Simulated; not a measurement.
## CaF2: the effect of functional

Crystal: CaF2.

```xyz
3
Lattice="3.8231 0.0000 0.0000 0.0000 3.8231 0.0000 0.0000 0.0000 3.0822" Properties=species:S:1:pos:R:3 pbc="T T T"
Ca    0.0000    0.0000    1.5411
F     1.9116    0.0000    0.0000
F     0.0000    1.9116    0.0000
```

The cell comes from a database or a generator and needn't be the stable form of this composition.

The cell isn't the ideal one: volume scaled by 1.06.

Alike in all runs:

| Item | Value |
| --- | --- |
| Program | unnamed code |
| Task | single point |
| Potentials or basis | built-in PAW |
| k mesh | 7 × 7 × 9 |
| Occupations | fermi-dirac, width 0.05 eV |
| Spin | no spin polarisation |

| functional | cutoff | gap on the mesh (eV) | pressure (GPa) |
| --- | --- | --- | --- |
| r2SCAN | 500 eV (not typed: the program's choice for these potentials) | 5.84 | -7.0 |
| LDA | 420 eV (not typed: the program's choice for these potentials) | ? | ? |
| PBEsol | 420 eV (not typed: the program's choice for these potentials) | 5.09 | -7.2 |

**Question.** What does the run with functional LDA give?

**Answer.** gap on the mesh 4.95 eV; pressure -11.1 GPa.

Caveats: odd divisions of the mesh miss points on the zone boundary, where band edges often lie, so the gap on the mesh can be too wide; the PAW data sets come from PBE, with cores solved anew for the run's functional, which leaves a small shift of forces and pressure.

A k mesh can miss the band edges.

Wall times with 3 atoms in the input: LDA single point, 1.7 s; PBEsol single point, 2 s; r2SCAN single point, 4 s. They ran on one thread of Intel Xeon at 2.3 GHz. Launch command: `dft run input.yaml --threads 1 --pin off --max-ram 3584MiB --backend cpu --events-out ev --progress --plain --runs-dir out`. Each time covers all that its run computed. The hosts were shared with other jobs. The program was a development build.
